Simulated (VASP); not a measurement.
# In3Pd2 (P-3m1) in VASP: a series of runs

One crystal, In3Pd2, is run at these levels: optB88-vdW, AM05, PBE+ULG; tasks: density of states, optical spectrum, band structure.

Program: VASP 6.6.1. These are calculated values, not measurements. Logs are shortened: lines on timing, memory, paths and dates and some standing lists are left out, and cuts for length are marked.

## (1) The crystal as given

Symmetry: P-3m1, No. 164, trigonal system. The conventional cell has a = 4.561 Å, b = 4.561 Å, c = 5.564 Å, α = 90.00°, β = 90.00°, γ = 120.00°. In (site symmetry 3m) is surrounded by 5 Pd at 2.75 to 2.87 Å and 3 In at 3.09 Å. In (site symmetry -3m) is surrounded by 6 Pd at 2.76 Å. Pd (site symmetry 3m) has 8 In at 2.75 to 2.87 Å and 3 Pd at 3.12 Å as nearest neighbours.

The cell comes from a database or a generator and needn't be the stable form of this composition.

## (2) Density of states, optB88-vdW

run.py reads:

```python
from ase.calculators.vasp import Vasp
from ase.dft.dos import DOS
from ase.io import read

atoms = read('In3Pd2.cif', primitive_cell=True, subtrans_included=False)
calc = Vasp(
    directory='calc',
    xc='optb88-vdw',
    pp='PBE',
    setups='recommended',
    pp_version='54',
    prec='Accurate',
    encut=520,
    ediff=1e-07,
    ismear=1,
    sigma=0.2,
    lreal=False,
    lasph=True,
    nelm=100,
    algo='Fast',
    isif=2,
    lwave=False,
    lcharg=False,
    lmaxmix=4,
    lorbit=10,
    kpts=[7, 7, 5],
    gamma=True,
    nbands=38,
)
atoms.calc = calc

print('energy (eV):', atoms.get_potential_energy())
print('free energy (eV):', atoms.get_potential_energy(force_consistent=True))
print('forces (eV/A):')
print(atoms.get_forces())
print('stress (eV/A^3, Voigt):', atoms.get_stress())
print('Fermi level (eV):', calc.get_fermi_level())
dos = DOS(calc, width=0.2, window=(-10, 10), npts=301)
print('E - E_F (eV), DOS (1/eV)')
for e, g in zip(dos.get_energies(), dos.get_dos()):
    print(f'{e:8.3f} {g:10.4f}')
```

In3Pd2.cif reads:

```cif
data_In3Pd2
_cell_length_a 4.56122042
_cell_length_b 4.56122042
_cell_length_c 5.56368455
_cell_angle_alpha 90.00000000
_cell_angle_beta 90.00000000
_cell_angle_gamma 120.00000000
_space_group_name_H-M_alt 'P-3m1'
_space_group_name_Hall '-P 3 2"'
_space_group_IT_number 164
loop_
_space_group_symop_operation_xyz
'x,y,z'
'-x,-y,-z'
'-y,x-y,z'
'y,-x+y,-z'
'-x+y,-x,z'
'x-y,x,-z'
'y,x,-z'
'-y,-x,z'
'x-y,-y,-z'
'-x+y,y,z'
'-x,-x+y,-z'
'x,x-y,z'
loop_
_atom_site_label
_atom_site_type_symbol
_atom_site_symmetry_multiplicity
_atom_site_Wyckoff_symbol
_atom_site_fract_x
_atom_site_fract_y
_atom_site_fract_z
_atom_site_occupancy
In1 In 2 d 0.6666666667 0.3333333333 0.3551174900 1
In2 In 1 a 0.0000000000 0.0000000000 0.0000000000 1
Pd1 Pd 2 d 0.6666666667 0.3333333333 0.8499808700 1
```

Potentials or basis: VASP PAW PBE potentials, release 54 (In_d, Pd).

Started as:

```sh
> python run.py
```

Log:

```text
<dir> UserWarning: vdW has been enabled, however no location for the vdw_kernel.bindat file has been specified. Set ASE_VASP_VDW environment variable to copy the vdW kernel.
  warnings.warn(
energy (eV): -4.61414988
free energy (eV): -4.61580617
forces (eV/A):
[[ 0.          0.          0.04254667]
 [-0.         -0.         -0.04254667]
 [-0.          0.          0.        ]
 [-0.         -0.         -0.0813569 ]
 [ 0.          0.          0.0813569 ]]
stress (eV/A^3, Voigt): [-0.01836973 -0.01836973 -0.0128129  -0.         -0.         -0.        ]
Fermi level (eV): 8.95914626
E - E_F (eV), DOS (1/eV)
 -10.000     0.0014
  -9.933     0.0042
  -9.867     0.0105
  -9.800     0.0229
  -9.733     0.0452
  -9.667     0.0819
[... 293 lines left out ...]
   9.933     0.0000
  10.000     0.0000
```

Run time: 4 min. Hardware: 1 thread of Intel Xeon Platinum 8488C (Sapphire Rapids), shared host; peak memory 0.58 GiB.

What came out:

```
Free energy                                           : -4.6158 eV
Pressure                                              : 2.6 GPa
Largest force                                         : 0.081 eV/Å
Band gap on the k mesh                                : none (metal or under the smearing width)
Valence electrons inside the program's atomic spheres : In 11.44, 11.48; Pd 9.55
```

Forces on the atoms (eV/Å):
```
In   0.000  0.000  0.043
In   0.000  0.000 -0.043
In   0.000  0.000  0.000
Pd   0.000  0.000 -0.081
Pd   0.000  0.000  0.081
```

States per cell in windows of 1 eV (zero at the Fermi level; states under -8 eV left out):
| from (eV) | total | Pd4_d | Pd5_d | In1_p | In2_p | In3_p | In1_s |
| --- | --- | --- | --- | --- | --- | --- | --- |
| -8.0 | 0.95 | 0.02 | 0.02 | 0.01 | 0.01 | 0.02 | 0.13 |
| -7.0 | 1.87 | 0.13 | 0.13 | 0.03 | 0.03 | 0.02 | 0.21 |
| -6.0 | 2.13 | 0.37 | 0.37 | 0.03 | 0.03 | 0.05 | 0.25 |
| -5.0 | 2.91 | 0.83 | 0.83 | 0.11 | 0.11 | 0.16 | 0.03 |
| -4.0 | 7.80 | 3.04 | 3.04 | 0.14 | 0.14 | 0.16 | 0.02 |
| -3.0 | 7.83 | 3.27 | 3.27 | 0.10 | 0.10 | 0.09 | 0.02 |
| -2.0 | 2.79 | 0.67 | 0.67 | 0.13 | 0.13 | 0.10 | 0.04 |
| -1.0 | 1.80 | 0.27 | 0.27 | 0.12 | 0.12 | 0.10 | 0.04 |
| 0.0 | 1.29 | 0.18 | 0.18 | 0.07 | 0.07 | 0.08 | 0.06 |
| 1.0 | 1.94 | 0.22 | 0.22 | 0.11 | 0.11 | 0.16 | 0.11 |
| 2.0 | 1.86 | 0.16 | 0.16 | 0.13 | 0.13 | 0.13 | 0.10 |
| 3.0 | 2.24 | 0.15 | 0.15 | 0.17 | 0.17 | 0.19 | 0.08 |
| 4.0 | 1.93 | 0.11 | 0.11 | 0.14 | 0.14 | 0.13 | 0.04 |
| 5.0 | 2.99 | 0.13 | 0.13 | 0.28 | 0.28 | 0.27 | 0.05 |
| 6.0 | 2.41 | 0.09 | 0.09 | 0.22 | 0.22 | 0.18 | 0.02 |
| 7.0 | 1.45 | 0.06 | 0.06 | 0.17 | 0.17 | 0.12 | 0.02 |

Caveat: the PAW data sets were made with another functional, which shifts forces and pressure a little.

## (3) Optical spectrum, AM05

INCAR reads:

```
  ALGO = Fast
  CSHIFT = 0.1
  EDIFF = 1E-7
  ENCUT = 520
  GGA = AM
  ISIF = 2
  ISMEAR = 1
  LASPH = T
  LCHARG = F
  LOPTICS = T
  LREAL = F
  LWAVE = F
  NBANDS = 78
  NEDOS = 1000
  NELM = 100
  PREC = Accurate
  SIGMA = 0.1
```

KPOINTS reads:

```
k-points
0
Gamma
  7 7 5
```

POSCAR reads:

```
In3Pd2
1.0
    4.5612204187      0.0000000000      0.0000000000
   -2.2806102093      3.9501327548      0.0000000000
    0.0000000000      0.0000000000      5.5636845500
In Pd
3 2
Cartesian
    2.2806102096      1.3167109181      1.9757616925
   -0.0000000002      2.6334218367      3.5879228575
    0.0000000000      0.0000000000      0.0000000000
    2.2806102096      1.3167109181      4.7290254342
   -0.0000000002      2.6334218367      0.8346591158
```

Potentials or basis: VASP PAW PBE potentials, release 64 (In_d, Pd).

Started as:

```sh
> cat potpaw_PBE.64/In_d/POTCAR potpaw_PBE.64/Pd/POTCAR > POTCAR
> mpirun -np 1 vasp_std > vasp.out
```

OUTCAR:

```text
EDIFF = 1E-7
   ENCUT = 520
   GGA = AM
   ISIF = 2
   ISMEAR = 1
   LASPH = T
   LREAL = F
   NELM = 100
   PREC = Accurate

 ion  position               nearest neighbor table
   1  0.667  0.333  0.355-   4 2.75   4 2.81   5 2.87   5 2.87   5 2.87   2 3.09   2 3.09   2 3.09
                             3 3.29   3 3.29   3 3.29
[... 1421 lines left out ...]
     2.18315    -0.76054    -0.76054    -0.56187    -0.00000    -0.00000     0.00000
     2.72894    -0.42475    -0.42475    -5.97563    -0.00000    -0.00000    -0.00000
[... 92 lines left out ...]
    53.48722     0.79451     0.79451     0.79239    -0.00000    -0.00000    -0.00000
    54.03300     0.80037     0.80037     0.79829    -0.00000    -0.00000    -0.00000

  frequency dependent IMAGINARY DIELECTRIC FUNCTION (independent particle, no local field effects) current-current
     E(ev)      X         Y         Z        XY        YZ        ZX
  --------------------------------------------------------------------------------------------------------------
     0.00000   546.23048   546.23048   411.41496     0.00000     0.00000     0.00000
     0.54579    40.45782    40.45782    24.21312     0.00000     0.00000     0.00000
     1.09158    14.78932    14.78932    26.87189     0.00000    -0.00000     0.00000
     1.63736    21.60046    21.60046    20.22545     0.00000     0.00000     0.00000
     2.18315    19.96687    19.96687    19.11842     0.00000     0.00000     0.00000
     2.72894    15.15885    15.15885    22.84659     0.00000    -0.00000    -0.00000
[... 92 lines left out ...]
    53.48722     0.00034     0.00034     0.00033     0.00000     0.00000    -0.00000
    54.03300     0.00031     0.00031     0.00030     0.00000     0.00000    -0.00000

  frequency dependent      REAL DIELECTRIC FUNCTION (independent particle, no local field effects) current-current
     E(ev)        X           Y           Z          XY          YZ          ZX
  --------------------------------------------------------------------------------------------------------------
     0.00000   115.33021   115.33021    94.24984     0.00000     0.00000     0.00000
     0.54579   -17.51638   -17.51638    -7.77781    -0.00000    -0.00000    -0.00000
     1.09158    -0.98890    -0.98890    18.57254    -0.00000    -0.00000    -0.00000
     1.63736     3.22392     3.22392     4.21983     0.00000    -0.00000    -0.00000
     2.18315    -2.31804    -2.31804    -2.05501    -0.00000     0.00000    -0.00000
     2.72894    -1.36897    -1.36897    -7.59908    -0.00000    -0.00000    -0.00000
[... 92 lines left out ...]
    53.48722     0.79502     0.79502     0.79278    -0.00000    -0.00000    -0.00000
    54.03300     0.80087     0.80087     0.79867    -0.00000    -0.00000    -0.00000
```

OSZICAR:

```text
N       E                     dE             d eps       ncg     rms          rms(c)
DAV:   1     0.656498903799E+03    0.65650E+03   -0.21012E+04  6076   0.103E+03
DAV:   2     0.961138433941E+02   -0.56039E+03   -0.48446E+03  5000   0.311E+02
DAV:   3    -0.164576132098E+02   -0.11257E+03   -0.10785E+03  5464   0.116E+02
DAV:   4    -0.223930953736E+02   -0.59355E+01   -0.59135E+01  6000   0.287E+01
DAV:   5    -0.226028833158E+02   -0.20979E+00   -0.20965E+00  7800   0.496E+00    0.981E+00
RMM:   6    -0.220485506721E+02    0.55433E+00   -0.47836E-01  6781   0.290E+00    0.456E+00
RMM:   7    -0.219226214447E+02    0.12593E+00   -0.82828E-02  7112   0.133E+00    0.195E+00
RMM:   8    -0.218947106674E+02    0.27911E-01   -0.62676E-02  7364   0.857E-01    0.635E-01
RMM:   9    -0.218937774358E+02    0.93323E-03   -0.11036E-02  7973   0.536E-01    0.234E-01
RMM:  10    -0.218944113253E+02   -0.63389E-03   -0.44475E-03  8329   0.222E-01    0.127E-01
RMM:  11    -0.218945743037E+02   -0.16298E-03   -0.95461E-04  8833   0.103E-01    0.356E-02
RMM:  12    -0.218945895040E+02   -0.15200E-04   -0.18404E-04  9323   0.353E-02    0.348E-02
RMM:  13    -0.218945929454E+02   -0.34414E-05   -0.35901E-05  8704   0.151E-02    0.139E-02
RMM:  14    -0.218945930371E+02   -0.91710E-07   -0.94042E-06  8708   0.802E-03    0.188E-02
RMM:  15    -0.218945926427E+02    0.39438E-06   -0.30212E-06  8408   0.404E-03    0.686E-03
RMM:  16    -0.218945927254E+02   -0.82671E-07   -0.72944E-07  8091   0.201E-03
   1 F= -.21894593E+02 E0= -.21894207E+02  d E =-.115816E-02
 imaginary and real dielectric function
```

stdout:

```text
POSCAR found type information on POSCAR InPd
 POSCAR found :  2 types and       5 ions
 scaLAPACK will be used
 -----------------------------------------------------------------------------
|                                                                             |
|                                                                             |
|     You enforced a specific xc type in the INCAR file but a different       |
|     I HOPE YOU KNOW WHAT YOU ARE DOING!                                     |
|                                                                             |
 -----------------------------------------------------------------------------

 LDA part: xc-table for (Slater+PW92), standard interpolation
 POSCAR, INCAR and KPOINTS ok, starting setup
 FFT: planning ... GRIDC
 FFT: planning ... GRID_SOFT
 FFT: planning ... GRID
 WAVECAR not read
 entering main loop
WARNING in EDDRMM: call to ZHEGV failed, returncode =   8  4     61
WARNING in EDDRMM: call to ZHEGV failed, returncode =   8  4     53
WARNING in EDDRMM: call to ZHEGV failed, returncode =   6  3     62
WARNING in EDDRMM: call to ZHEGV failed, returncode =   6  3     57
 optical routines
 imaginary and real dielectric function
 recalculating local potential from charge density
 direction            1
 direction            2
 direction            3
```

Run time: 4.2 min. Hardware: 1 thread of Intel Xeon Platinum 8488C (Sapphire Rapids), shared host; peak memory 0.52 GiB.

Results:

```
Free energy            : -21.8946 eV
Pressure               : -2.5 GPa
Largest force          : 0.080 eV/Å
Band gap on the k mesh : none (metal or under the smearing width)
```

Forces on the atoms (eV/Å):
```
In   0.000  0.000 -0.053
In   0.000  0.000  0.053
In   0.000  0.000  0.000
Pd   0.000  0.000  0.080
Pd   0.000  0.000 -0.080
```

Dielectric function (mean over the directions given):
```
energy (eV)  real part  imaginary part
       0.27      98.84          152.14
       0.93       2.64           28.06
       1.58       5.36           23.37
       2.29      -1.53           18.47
       2.95      -5.79           10.81
       3.66      -0.70            5.27
       4.31      -0.09            7.47
       5.02      -0.76            7.19
       5.68      -1.94            4.76
       6.39      -1.45            4.72
       7.04      -1.73            3.37
       7.70      -1.41            2.95
       8.41      -1.10            2.49
       9.06      -1.11            1.70
       9.77      -0.86            1.51
      10.42      -0.49            1.24
      11.13      -0.26            0.98
      11.79      -0.04            1.01
      12.50       0.13            0.89
      13.15       0.41            0.85
      13.81       0.53            0.87
      14.52       0.64            1.12
      15.17       0.54            1.16
      15.88       0.38            1.21
      16.54       0.36            0.97
      17.25       0.35            0.76
      17.90       0.41            0.83
      18.61       0.47            0.73
      19.27       0.64            0.68
      19.98       0.57            0.86
```

Caveat: spectra need much finer meshes, so this one isn't converged; independent-particle spectra lack excitons; the intraband (Drude) part of a metal's response may be missing; the PAW data sets were made with another functional, which shifts forces and pressure a little.

## (4) Band structure, PBE+ULG, non-collinear spin, zero start

POSCAR reads:

```
In3Pd2
4.5612
    1.000004476607      0.000000000000      0.000000000000
   -0.500002238293      0.866029280628      0.000000000000
    0.000000000000      0.000000000000      1.219785264843
In Pd
3 2
Direct
    0.6666666667      0.3333333333      0.3551174900
    0.3333333333      0.6666666667      0.6448825100
    0.0000000000      0.0000000000      0.0000000000
    0.6666666667      0.3333333333      0.8499808700
    0.3333333333      0.6666666667      0.1500191300
```

INCAR.step1 reads:

```
SYSTEM = In3Pd2
ALGO = Normal
EDIFF = 1E-6
ENCUT = 520
GGA = PE
ISIF = 2
ISMEAR = 1
IVDW = 3
LASPH = .TRUE.
LCHARG = .TRUE.
LMAXMIX = 4
LNONCOLLINEAR = .TRUE.
LORBIT = 11
LREAL = .FALSE.
LWAVE = .FALSE.
MAGMOM = 0 0 0 0 0 0 0 0 0 0 0 0 0 0 0
NBANDS = 74
NELM = 100
PREC = Accurate
SIGMA = 0.2
```

KPOINTS.step1 reads:

```
k-points
0
G
  5 5 4
  0 0 0
```

INCAR.step2 reads:

```
SYSTEM = In3Pd2
ALGO = Normal
EDIFF = 1E-6
ENCUT = 520
GGA = PE
ICHARG = 11
ISIF = 2
ISMEAR = 0
IVDW = 3
LASPH = .TRUE.
LCHARG = .FALSE.
LMAXMIX = 4
LNONCOLLINEAR = .TRUE.
LORBIT = 11
LREAL = .FALSE.
LWAVE = .FALSE.
MAGMOM = 0 0 0 0 0 0 0 0 0 0 0 0 0 0 0
NBANDS = 74
NELM = 100
PREC = Accurate
SIGMA = 0.05
```

KPOINTS.step2 reads:

```
path GMKGALHA,LM,KH
15
line-mode
reciprocal
 0.0000000000  0.0000000000  0.0000000000  G
 0.5000000000  0.0000000000  0.0000000000  M

 0.5000000000  0.0000000000  0.0000000000  M
 0.3333333333  0.3333333333  0.0000000000  K

 0.3333333333  0.3333333333  0.0000000000  K
 0.0000000000  0.0000000000  0.0000000000  G

 0.0000000000  0.0000000000  0.0000000000  G
 0.0000000000  0.0000000000  0.5000000000  A

 0.0000000000  0.0000000000  0.5000000000  A
 0.5000000000  0.0000000000  0.5000000000  L

 0.5000000000  0.0000000000  0.5000000000  L
 0.3333333333  0.3333333333  0.5000000000  H

 0.3333333333  0.3333333333  0.5000000000  H
 0.0000000000  0.0000000000  0.5000000000  A

 0.5000000000  0.0000000000  0.5000000000  L
 0.5000000000  0.0000000000  0.0000000000  M

 0.3333333333  0.3333333333  0.0000000000  K
 0.3333333333  0.3333333333  0.5000000000  H
```

Started as:

```sh
> cat potpaw_PBE.64/In_d/POTCAR potpaw_PBE.64/Pd/POTCAR > POTCAR
> cp INCAR.step1 INCAR
> cp KPOINTS.step1 KPOINTS
> mpirun -np 1 vasp_ncl > vasp.out
> cp INCAR.step2 INCAR
> cp KPOINTS.step2 KPOINTS
> mpirun -np 1 vasp_ncl > vasp.out
```

Run time: 23 min. Hardware: 1 thread of Intel Xeon Platinum 8488C (Sapphire Rapids), shared host; peak memory 1.3 GiB.

The run converged. Its results:

```
Band gap along the path    : none (metal or under the smearing width)
Net moment                 : 0.00 μB per cell
Dispersion energy per atom : -0.265 eV
```

Levels at the corners of the path, in eV from the Fermi level:
```csv
point,band 58,band 59,band 60,band 61,band 62,band 63
Γ,1.50,1.50,1.50,2.30,2.30,2.44
M,-1.82,-1.17,-1.17,0.73,0.73,0.90
M,-1.82,-1.17,-1.17,0.73,0.73,0.90
K,-0.76,-0.76,-0.76,0.91,0.91,1.71
K,-0.76,-0.76,-0.76,0.91,0.91,1.71
Γ,1.50,1.50,1.50,2.30,2.30,2.44
Γ,1.50,1.50,1.50,2.30,2.30,2.44
A,2.45,2.45,2.45,2.77,2.77,3.60
A,2.45,2.45,2.45,2.77,2.77,3.60
L,-1.78,-0.10,-0.10,1.36,1.36,1.47
L,-1.78,-0.10,-0.10,1.36,1.36,1.47
H,-2.05,-2.05,-2.05,-0.52,-0.52,5.35
H,-2.05,-2.05,-2.05,-0.52,-0.52,5.35
A,2.45,2.45,2.45,2.77,2.77,3.60
L,-1.78,-0.10,-0.10,1.36,1.36,1.47
M,-1.82,-1.17,-1.17,0.73,0.73,0.90
K,-0.76,-0.76,-0.76,0.91,0.91,1.71
H,-2.05,-2.05,-2.05,-0.52,-0.52,5.35
```

Moments on the atoms (μB; x, y, z):
```
In  0.00 0.00 0.00
In  0.00 0.00 0.00
In  0.00 0.00 0.00
Pd  0.00 0.00 0.00
Pd  0.00 0.00 0.00
```

Caveat: the log is that of the step along the path at fixed density, whose energy, stress, charges and moments have no meaning; atom-pairwise D2, TS and ULG terms overbind metals; spin-orbit coupling is left out, which moves the levels of the heavy elements; pairwise dispersion overbinds metals, which lowers pressure and volume.

## (5) Summary

| task | level | potentials or basis | spin | k mesh | smearing | gap on the mesh (eV) | pressure (GPa) | largest force (eV/Å) |
| --- | --- | --- | --- | --- | --- | --- | --- | --- |
| density of states | optB88-vdW | VASP PAW PBE potentials, release 54 (In_d, Pd) | off | 7 × 7 × 5 | methfessel-paxton 0.2 eV | none | 2.6 | 0.08 |
| optical spectrum | AM05 | VASP PAW PBE potentials, release 64 (In_d, Pd) | off | 7 × 7 × 5 | methfessel-paxton 0.1 eV | none | -2.5 | 0.08 |
| band structure | PBE+ULG | VASP PAW PBE potentials, release 64 (In_d, Pd) | non-collinear, zero start | 5 × 5 × 4 | methfessel-paxton 0.2 eV | - | - | - |

Alike in all rows: cell as given; cutoff (eV) 520.

Caveats: the PAW data sets were made with another functional, which shifts forces and pressure a little (some runs); spectra need much finer meshes, so this one isn't converged (some runs); independent-particle spectra lack excitons (some runs); the intraband (Drude) part of a metal's response may be missing (some runs); atom-pairwise D2, TS and ULG terms overbind metals (some runs); spin-orbit coupling is left out, which moves the levels of the heavy elements (some runs); pairwise dispersion overbinds metals, which lowers pressure and volume (some runs).

Absolute energies hang on the potentials; compare differences alone.
